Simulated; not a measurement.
ScAg: frozen-core PAW against all-electron methods

```
CELL_PARAMETERS angstrom
3.41200 0.00000 0.00000
0.00000 3.41200 0.00000
0.00000 0.00000 3.41200
ATOMIC_POSITIONS crystal
Sc 0.50000 0.50000 0.50000
Ag 0.00000 0.00000 0.00000
```

Atoms are numbered in the order listed.

The cell is COD entry 1509537, as deposited and not checked against the literature; nothing was relaxed.

All numbers are computed: DFT, r2SCAN, PAW with the program's default frozen-core files, scalar-relativistic; DFT, r2SCAN, all-electron LAPW, scalar-relativistic.

For PAW: a Γ-centred 12×12×12 k mesh, Fermi–Dirac smearing of 0.03 eV, cutoff 500 eV, no spin polarisation; the PAW files were made with PBE, and the program remakes their frozen cores for this functional. LAPW targets a basis error of 1 meV/atom. The runs share mesh, smearing and spin set-up. Plane-wave (PAW) pressures include the program's estimate of the Pulay term.

Stress and pressure are positive in compression.

Levels count from the Fermi level.

PAW results:

| quantity | PAW |
| --- | --- |
| pressure (GPa) | 0.24 |
| highest filled level at Γ (eV) | -4.951 |
| lowest empty level at Γ (eV) | 0.712 |
| highest filled level at R (eV) | -1.293 |
| lowest empty level at R (eV) | 3.440 |
| highest filled level at X (eV) | -2.618 |
| lowest empty level at X (eV) | 0.253 |

Task: What does full-potential LAPW give for the same quantities?

Result: 
```
                      quantity    LAPW
                pressure (GPa)    0.23
highest filled level at Γ (eV)  -4.950
  lowest empty level at Γ (eV)   0.714
highest filled level at R (eV)  -1.293
  lowest empty level at R (eV)   3.442
highest filled level at X (eV)  -2.615
  lowest empty level at X (eV)   0.254
```

Time and hardware: of two timed runs behind this (inputs of 2 atoms), the shorter took 8.6 s of wall time and the longer 17 s, on one thread (processor not recorded). The program was a development build.
